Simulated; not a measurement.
EuCd2P2:

```
CELL_PARAMETERS angstrom
4.33973 0.00000 0.00000
-2.16986 3.75832 0.00000
0.00000 0.00000 7.13262
ATOMIC_POSITIONS crystal
Eu 0.00000 0.00000 0.00000
Cd 0.33333 0.66667 0.63841
Cd 0.66667 0.33333 0.36159
P 0.33333 0.66667 0.24703
P 0.66667 0.33333 0.75297
```

The cell is a database's computed one.

| Property | Result |
| --- | --- |
| Program | unnamed code |
| Task | relaxation of cell and atoms |
| Functional | LDA |
| Potentials or basis | built-in PAW |
| Cutoff | 420 eV (not typed: the program's choice for these potentials) |
| k mesh | 7 × 7 × 4 |
| Occupations | fermi-dirac, width 0.05 eV |
| Spin | collinear spin, ferromagnetic start |
| Starting moments | [7.0, 0.0, 0.0, 0.0, 0.0] μB |

At the start: volume 23.27 Å³/atom.

**Question.** How do energy, volume and symmetry change on relaxing?

**Answer.** It ends after 6 steps and the volume is 21.23 Å³/atom (-8.7 %); space group P-3m1 (No. 164, to 0.05 Å); moment 6.99 μB per cell.

The path:
```csv
step,energy change (eV),largest force (eV/Å),volume (Å³)
1,0.0000,0.0186,116.33
2,-0.1605,0.2076,103.46
3,-0.1820,0.0528,106.63
4,-0.1830,0.0361,106.28
5,-0.1833,0.0007,106.16
6,-0.1801,0.0009,106.16
```

Final structure:
```xyz
5
Lattice="4.2371 0.0000 0.0000 -2.1186 3.6695 0.0000 0.0000 0.0000 6.8277" Properties=species:S:1:pos:R:3 pbc="T T T"
Eu    0.0000    0.0000    0.0000
Cd    0.0000    2.4463    4.3715
Cd    2.1186    1.2232    2.4562
P     0.0000    2.4463    1.6427
P     2.1186    1.2232    5.1850
```

Caveat: the plane-wave basis is chosen anew once the cell has moved, so the energies of steps on either side of that aren't comparable; a cell with one magnetic atom can't hold antiferromagnetic order, which such compounds often take; without U or exact exchange the f levels are misplaced, which can close gaps and shift moments and volumes; the PAW data sets come from PBE, with cores solved anew for the run's functional, which leaves a small shift of forces and pressure.

The LDA cell relaxation behind this (5 atoms in its input) needed 28 s on 2 threads of AMD EPYC 9R14 (Zen 4), with a peak memory of 0.62 GiB. The command was `dft run input.yaml --threads 2 --pin off --max-ram 5632MiB --backend cpu --events-out ev --progress --plain --runs-dir out`. The host was shared, so the time is rough. The program was a development build.
